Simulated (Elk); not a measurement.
**Ge: equation of state with PBEsol**

**The experiment to reproduce.**

“Sub-monolayer structures of Ag overlayers on Ge(111): experimental observations and first-principles study”, 2019, arxiv:1908.00180 quotes, for a bulk crystal of Ge: bulk modulus 75.8 GPa.

Crystal: Ge.

```
CELL_PARAMETERS angstrom
0.00000 2.82891 2.82891
2.82891 0.00000 2.82891
2.82891 2.82891 0.00000
ATOMIC_POSITIONS crystal
Ge 0.75000 0.75000 0.75000
Ge 0.50000 0.50000 0.50000
```

| Item | Value |
| --- | --- |
| Program | Elk 11.2.3 (patched build) |
| Task | equation of state |
| Functional | PBEsol |
| Potentials or basis | APW+lo converged |
| rgkmax | 10 |
| k mesh | 8 × 8 × 8 |
| Occupations | fermi-dirac, width 0.05 eV |
| Spin | no spin polarisation |
| Muffin-tin radii | Ge 2.16 bohr |
| gmaxvr | 20 |
| lmaxapw | 10 |
| lmaxo | 8 |
| nrmtscf | 1.5 |
| nxlo | 2 |
| lorbcnd | yes |
| nempty | 8 |
| epspot | 1e-06 |
| epsengy | 1e-05 |
| maxscl | 120 |
| tforce | yes |

```yaml
Equilibrium_volume: 22.86 Å³/atom
Bulk_modulus: 66 GPa
Pressure_derivative_of_the_bulk_modulus: "4.7 (rough: it moves with the points fitted)"
```

Energy against volume, from the lowest point:
```tsv
volume (Å³/atom)	energy (meV/atom)
21.281	25.31
21.733	12.06
22.186	3.85
22.639	0.01
23.092	0.00
23.545	3.54
23.997	10.26
```

All runs of the series together: 9.7 min on 2 threads of Arm Neoverse N1, with other jobs on the host.

Measured bulk modulus of Ge: 75.8 GPa (quoted in “Sub-monolayer structures of Ag overlayers on Ge(111): experimental observations and first-principles study”, 2019, arxiv:1908.00180). This calculation gives 66 GPa (-12.6 %). The fit is for a static lattice scaled at fixed shape and fixed fractional positions. The cell as given is a measured one (22.64 Å³/atom); PBEsol puts the equilibrium volume +1.0 % from it, thermal expansion not counted.
